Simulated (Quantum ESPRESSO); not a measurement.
# AgI under changes of volume

One of the cells (33.902 Å³/atom); the others are scaled copies at fixed shape and fractional positions:

```
CELL_PARAMETERS angstrom
0.00000 3.23650 3.23650
3.23650 0.00000 3.23650
3.23650 3.23650 0.00000
ATOMIC_POSITIONS crystal
I 0.75000 0.75000 0.75000
Ag 0.00000 0.00000 0.00000
```

Measurements of this composition are mostly on another form, of space group No. 229.

```yaml
Program: Quantum ESPRESSO 7.5
Functional: PBE
Potentials_or_basis: SSSP 1.3 efficiency PBE
Cutoff: 816 eV
Density_cutoff: 5987 eV
k_mesh: 7 × 7 × 7
Occupations: fermi-dirac, width 0.05 eV
Spin: no spin polarisation
```

| volume (Å³/atom) | energy over the lowest point (meV/atom) | pressure (GPa) |
| --- | --- | --- |
| 31.868 | 65.87 | 5.2 |
| 32.546 | 45.93 | 4.2 |
| 33.224 | 30.15 | 3.3 |
| 33.902 | 18.05 | 2.5 |
| 34.580 | ? | ? |
| 35.258 | 3.33 | 1.1 |
| 35.936 | 0.00 | 0.5 |

**Question.** What does the run at 34.580 Å³/atom give?

**Answer.** Energy over the lowest point 9.24 meV/atom; pressure 1.7 GPa.

Worked out: A Birch-Murnaghan fit of order 3 (a polynomial in V^(-2/3)) to the other rows has its minimum at 36.60 Å³/atom, just outside them, with B0 = V·E''(V) = 26 GPa and B' = 5.4. It gives 9.24 meV/atom at 34.580 Å³/atom, against the run's 9.24, and -dE/dV = 1.7 GPa, against 1.7.

Energies are extrapolated to zero smearing.

Timing: 7 timed runs behind this (PBE single point; inputs of 2 atoms) took 30 to 31 s of wall time each (median 30 s), on one thread of Arm Neoverse V1. Launch command: `OMP_NUM_THREADS=1 pw.x -in pw.in > pw.out`. The hosts were shared, so the times are rough.
